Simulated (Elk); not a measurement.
## Magneto-optics of GdIn (Pm-3m)

```
Gd In
1.0
     3.83000    0.00000    0.00000
     0.00000    3.83000    0.00000
     0.00000    0.00000    3.83000
Gd In
1 1
Direct
  0.00000 0.00000 0.00000
  0.50000 0.50000 0.50000
```

Geometry: a structure as deposited in COD; nothing is relaxed.

Functional, mesh and filling: LDA, 9×9×9 k mesh, Fermi–Dirac smearing of 0.03 eV. Elk is version 11.2.3 with local patches, all-electron APW+lo. Site moments are integrated in spheres about the atoms. Seed fields start moments on Gd1↑.

Spin–orbit coupling is on, with moments along z. The ground state is converged again, to looser thresholds, on a 13×13×13 mesh, where the moments are read and the optical conductivity of independent particles is summed with a Lorentzian width of 0.2 eV and a Drude term of the same width. θ + iε = −σxy/(σxx √(1 + 4πiσxx/ω)) for light along z, polarised along x, and the spin magnetisation along +z, which has the majority spins' angular momentum along −z.

```csv
ħω (eV),rotation θ (°),ellipticity ε (°),Re σxx (10¹⁵ s⁻¹),ω Im σxy (10³⁰ s⁻²)
0.40,-0.223,+0.141,4.02,+0.086
0.60,-0.346,-0.019,3.74,+0.136
0.80,-0.282,-0.185,3.98,+0.180
1.00,-0.141,-0.284,4.64,+0.234
1.20,+0.040,-0.187,5.15,+0.102
1.40,-0.016,-0.070,5.49,+0.064
1.60,-0.036,-0.091,5.49,+0.097
1.80,-0.056,-0.056,5.27,+0.095
2.00,-0.080,-0.079,5.03,+0.132
2.20,-0.098,-0.106,5.13,+0.177
2.39,-0.164,-0.162,4.75,+0.258
2.59,-0.077,-0.368,4.12,+0.122
2.79,+0.181,-0.432,4.23,-0.180
2.99,+0.439,-0.223,3.97,-0.570
3.19,+0.437,+0.080,3.81,-0.553
3.39,+0.296,+0.246,3.48,-0.324
3.59,+0.131,+0.326,3.23,-0.117
3.79,-0.045,+0.307,3.23,+0.069
3.99,-0.103,+0.134,3.11,+0.120
4.19,+0.018,+0.187,3.00,-0.007
4.39,-0.115,+0.293,2.84,+0.108
4.59,-0.214,+0.194,3.06,+0.180
4.79,-0.285,+0.231,3.32,+0.252
4.99,-0.324,+0.108,3.63,+0.387
5.19,-0.410,+0.163,3.81,+0.557
5.39,-0.582,-0.050,3.93,+0.976
5.59,-0.572,-0.240,3.68,+0.923
5.79,-0.483,-0.527,3.41,+0.581
5.99,-0.132,-0.647,2.86,-0.220
6.19,+0.089,-0.425,2.52,-0.356
6.39,+0.059,-0.284,2.41,-0.213
6.59,+0.023,-0.197,2.41,-0.121
6.78,-0.150,-0.198,2.35,+0.075
6.98,-0.231,-0.426,2.39,+0.075
```

Task: What spin and orbital moments go with this spectrum?

Result: Site moments (μB): Gd1 6.87, In2 -0.03. Cell moment 7.01 μB. Orbital moments in the spheres (μB, signed like the spin moments): Gd1 +0.308, In2 0.000.

Elk makes no search for lower states. An unnamed-code run of the same cell ends with similar spin moments, but no second code checked the orbital moments or the optical spectrum, which moves with the basis, the empty states and the mesh. Without U a semilocal functional puts the f levels too near the Fermi level, which can change moments and the order of magnetic states; site and cell moments are spin moments. With open f shells a run can end in a state that isn't the lowest. Elk adds the coupling by second variation, which makes splittings of heavy p states low. These are results for the start and cell typed. The real compound can order otherwise, in a larger cell, or not at all, since semilocal functionals at zero temperature often overstate magnetism.

The Elk run behind this (2 atoms in its input) took 6.3 min (wall time) on 2 threads of Arm Neoverse V1. The command was `OMP_NUM_THREADS=2 elk`. The host was shared with other jobs, which can slow a run.
